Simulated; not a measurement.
# Rb2PtCl6: the cost of one run

Method: reference: DFT r2SCAN, plane waves, PAW, scalar-relativistic, no spin polarisation.

## (1) Starting point

It takes space group Fm-3m (No. 225, cubic). Conventional cell: a = 9.792 Å, b = 9.792 Å, c = 9.792 Å, α = 90.00°, β = 90.00°, γ = 90.00°. Pt (site symmetry m-3m) has 6 Cl at 2.30 Å as nearest neighbours. Rb (site symmetry -43m) is surrounded by 12 Cl at 3.47 Å. Cl (site symmetry 4mm) is surrounded by 1 Pt at 2.30 Å.

Structure file:

```cif
data_structure
_symmetry_space_group_name_H-M 'Fm-3m'
_symmetry_Int_Tables_number 225
_cell_length_a 9.7924
_cell_length_b 9.7924
_cell_length_c 9.7924
_cell_angle_alpha 90.000
_cell_angle_beta 90.000
_cell_angle_gamma 90.000
_cell_volume 939.01
loop_
_atom_site_label
_atom_site_type_symbol
_atom_site_symmetry_multiplicity
_atom_site_Wyckoff_symbol
_atom_site_fract_x
_atom_site_fract_y
_atom_site_fract_z
_atom_site_occupancy
Pt1 Pt 4 a 0.00000 0.00000 0.00000 1
Rb1 Rb 8 c 0.25000 0.75000 0.75000 1
Cl1 Cl 24 e 0.23500 0.00000 0.00000 1
```

## (2) Reference

The input, input.yaml:

```yaml
crystal:
  lattice:
    - [0.0, 4.896212, 4.896212]
    - [4.896212, 0.0, 4.896212]
    - [4.896212, 4.896212, 0.0]
  atoms:
    - { symbol: Pt, position: [0.0, 0.0, 0.0] }
    - { symbol: Rb, position: [0.25, 0.25, 0.25] }
    - { symbol: Rb, position: [0.75, 0.75, 0.75] }
    - { symbol: Cl, position: [0.765, 0.235, 0.235] }
    - { symbol: Cl, position: [0.235, 0.765, 0.235] }
    - { symbol: Cl, position: [0.235, 0.765, 0.765] }
    - { symbol: Cl, position: [0.765, 0.235, 0.765] }
    - { symbol: Cl, position: [0.235, 0.235, 0.765] }
    - { symbol: Cl, position: [0.765, 0.765, 0.235] }
  symmetry: { tolerance: 0.0003 }
kpoints:
  mp_grid: { grid: [3, 3, 3], shift: [0, 0, 0] }
magnetization:
  spin_polarized: false
scf:
  occupations: { method: fermi_dirac }
hamiltonian:
  pseudopotentials: { kind: paw }
  xc: r2scan
basis:
  ecutwfc: 500
output:
  forces: true
  stress: true
  eigenvalues: true
  write_density: true
  write_potential: true
  elf: true
  volumetric_format: npy
```

Run with:

```sh
$ dft run input.yaml --threads 1 --pin off --max-ram 2560MiB --backend cpu --events-out ev --progress --plain --runs-dir out
```

Q: Estimate wall time and peak memory on 1 thread of Arm Neoverse V2, shared host.

About 10 s, with a peak of 1.1 GiB.
